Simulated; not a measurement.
Density of states of As2Ru (Pnnm, a = 5.483 Å, b = 6.239 Å, c = 3.010 Å, α = 90.00°, β = 90.00°, γ = 90.00°), in states per eV and primitive cell, averaged over bins of 0.4 eV. Method: DFT PBE, scalar-relativistic, plane waves, PAW.

Cutoff 420 eV; k points 8×6×12 on the computed 6-atom cell (Γ-centred); Gaussian smearing, width 0.02 eV; no spin polarisation.

The cell is relaxed at this level. The states (both spins) are summed by tetrahedra on a 12×9×18 mesh at the self-consistent density. Energies are bin centres; the table starts no lower than −8 eV and ends at 6 eV, or lower where the solved bands end.

The gap is 0.45 eV at this level, with the zero inside it.

```
E − E_F (eV) total Ru 4d As 4p As 4s Ru 5s
       -6.05   0.72   0.16   0.50   0.01   0.04
       -5.65   2.78   0.60   1.96   0.07   0.12
       -5.25   3.81   1.00   2.47   0.11   0.18
       -4.85   4.06   1.21   2.52   0.11   0.17
       -4.45   4.13   1.58   2.25   0.14   0.13
       -4.05   3.74   1.77   1.75   0.11   0.08
       -3.65   4.63   2.15   2.19   0.15   0.09
       -3.25   4.83   2.27   2.24   0.14   0.10
       -2.85   5.26   2.68   2.26   0.15   0.09
       -2.45   4.98   2.69   1.97   0.17   0.07
       -2.05   6.65   4.24   2.07   0.16   0.07
       -1.65   8.42   5.84   2.20   0.18   0.04
       -1.25   4.92   2.96   1.71   0.10   0.03
       -0.85   6.32   3.71   2.34   0.11   0.03
       -0.45   4.74   2.76   1.81   0.07   0.01
       -0.05   0.00   0.00   0.00   0.00   0.00
        0.35   0.51   0.31   0.18   0.02   0.00
        0.75   3.07   1.86   1.00   0.15   0.02
        1.15   2.86   1.53   1.10   0.15   0.04
        1.55   1.52   0.54   0.74   0.19   0.01
        1.95   2.32   0.85   1.06   0.32   0.03
        2.35   4.82   1.81   2.22   0.54   0.07
        2.75   3.52   1.06   1.96   0.27   0.05
        3.15   3.76   0.85   2.32   0.23   0.10
        3.55   4.30   0.78   2.88   0.22   0.10
        3.95   2.75   0.42   1.99   0.12   0.03
        4.35   2.44   0.40   1.74   0.07   0.03
        4.75   3.50   0.59   2.46   0.07   0.05
        5.15   3.32   0.60   2.31   0.06   0.06
        5.55   1.08   0.18   0.68   0.02   0.06
```

The columns after the total are the main Löwdin projections on the occupied valence shells of the potentials; 2 others are left out. The rest of the total lies in those, in shells that are empty in the free atom, which aren't projected, and between the atoms.

Run times: 3 timed runs behind this (inputs of 2 to 6 atoms) took 5.1 s to 4.3 min of wall time each, on 1 to 4 threads (processor not recorded). For example: PBE single point, 4.3 min on one thread. Launch command of the longest: `dft run input.yaml --threads 1 --pin off --max-ram 2560MiB --backend cpu --events-out ev --progress --plain --runs-dir out`. The program was a development build.
